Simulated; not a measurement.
Runs of the program on HfS2. The structure is trigonal, space group P-3m1 (No. 164). The conventional cell has a = 3.640 Å, b = 3.640 Å, c = 6.056 Å, α = 90.00°, β = 90.00°, γ = 120.00°. Hf (site symmetry -3m) is surrounded by 6 S at 2.54 Å. Around S (site symmetry 3m) lie 3 Hf at 2.54 Å. The cell is a database's computed one.

```csv
task,level,potentials or basis,cell,k mesh,cutoff (eV),points for each segment of the path,gap on the mesh (eV),pressure (GPa),relaxed volume (Å³/atom),largest force (eV/Å)
band structure,revPBE,built-in PAW,as given,8 × 8 × 5,420,14,1.26,3.6,-,0.29
relaxation of cell and atoms,PBEsol+D4,built-in PAW,relaxed,8 × 8 × 5,420,-,0.72,0.0,21.08,-
band structure,r2SCAN-EpsX,built-in PAW,as given,5 × 5 × 3,500,4,2.44,(a),-,0.01
relaxation of cell and atoms,rPW86-PBE,built-in PAW,relaxed,8 × 8 × 5,420,-,1.40,0.0,(b),-
```

Alike in all rows: no spin polarisation; smearing fermi-dirac 0.05 eV.

Question: Estimate the missing entries.

Answer: (a) 0.7; (b) 25.84.

Caveats: spin-orbit coupling is left out, which moves the levels of the heavy elements; the PAW data sets come from PBE, with cores solved anew for the run's functional, which leaves a small shift of forces and pressure; odd divisions of the mesh miss points on the zone boundary, where band edges often lie, so the gap on the mesh can be too wide (some runs); the plane-wave basis is chosen anew once the cell has moved, so the energies of steps on either side of that aren't comparable (some runs); this functional lacks dispersion, which binds the layers, so the pressure and a relaxed spacing across them are unreliable (some runs); the k mesh misses the band edges, so the gap on the mesh is wider than the one along the path (some runs); the thresholds are loose for stress (some runs).

A k mesh can miss the band edges, and the runs leave out spin-orbit coupling on Hf.

Runs at the PBE level aren't shown here.

Wall-clock times with 3 atoms in the input: revPBE band structure, 4.3 s; PBEsol+D4 cell relaxation, 13 s; rPW86-PBE cell relaxation, 17 s; r2SCAN-EpsX band structure, 8.2 min. They ran on 2 threads of Arm Neoverse V1. Launch command of the longest: `dft run input.yaml --threads 2 --pin off --max-ram 5632MiB --backend cpu --events-out ev --progress --plain --runs-dir out`. The times give a sense of scale, and aren't a controlled comparison. The hosts were shared, and the program was a development build.
